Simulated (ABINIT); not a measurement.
HfS2, 3 atoms in the cell. The structure is trigonal, space group P-3m1 (No. 164). Conventional cell: a = 3.640 Å, b = 3.640 Å, c = 6.056 Å, α = 90.00°, β = 90.00°, γ = 120.00°. Around Hf (site symmetry -3m) lie 6 S at 2.54 Å. S (site symmetry 3m) is surrounded by 3 Hf at 2.54 Å. The cell is a database's computed one.

```yaml
Program: ABINIT 10.8.3 (patched build)
Task: positron lifetime
Functional: PBEsol
Potentials_or_basis: JTH PAW PBE v2.0
Cutoff: 408 eV
k_mesh: 6 × 6 × 4
Occupations: fermi-dirac, width 0.05 eV
Spin: no spin polarisation
Electron-positron_correlation: Boronski-Nieminen GGA
Fine-grid_cutoff: 816.342 eV
Exchange_and_correlation_inside_the_PAW_spheres: full angular mesh (pawxcdev 0, this build's default; the released program takes 1)
```

Potentials or basis: JTH PAW PBE v2.0.

Launch:

```bash
$ abinit run.abi > log 2>&1
```

Hardware: 1 thread of Arm Neoverse V1, on a shared host.

Question: Estimate the wall time of this run.

Answer: Run time: 19 s on 1 thread of Arm Neoverse V1, on a shared host, peak memory 0.1 GiB. Counts: scf iterations 61, mpi ranks 1, k points 24, bands 16, plane waves 1320.
